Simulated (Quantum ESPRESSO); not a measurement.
Crystal: MnRh.

```xyz
2
Lattice="3.0440 0.0000 0.0000 0.0000 3.0440 0.0000 0.0000 0.0000 3.0440" Properties=species:S:1:pos:R:3 pbc="T T T"
Rh    1.5220    1.5220    1.5220
Mn    0.0000    0.0000    0.0000
```

Base run:

- Program: Quantum ESPRESSO 7.5
- Functional: PBEsol
- Potentials or basis: GBRV 1.5 PBEsol
- Cutoff: 612 eV
- Density cutoff: 4898 eV
- k mesh: 9 × 9 × 9
- Occupations: fermi-dirac, width 0.05 eV
- Spin: no spin polarisation

Its results: band gap on the k mesh none (metal or under the smearing width); pressure -27.5 GPa.

Question: The run is repeated on the same cell with these changes: spin from no spin polarisation to collinear spin, random start. What comes out?

Answer: Band gap on the k mesh none (metal or under the smearing width); pressure -10.0 GPa; net moment -4.08 μB per cell; site moments Rh -0.50; Mn -3.48 μB.

Timing: of two timed runs behind this (PBEsol single point; inputs of 2 atoms), the shorter took 9.3 s of wall time and the longer 21 s, on 2 MPI ranks of Arm Neoverse V1. The hosts were shared with other jobs, which can slow a run.
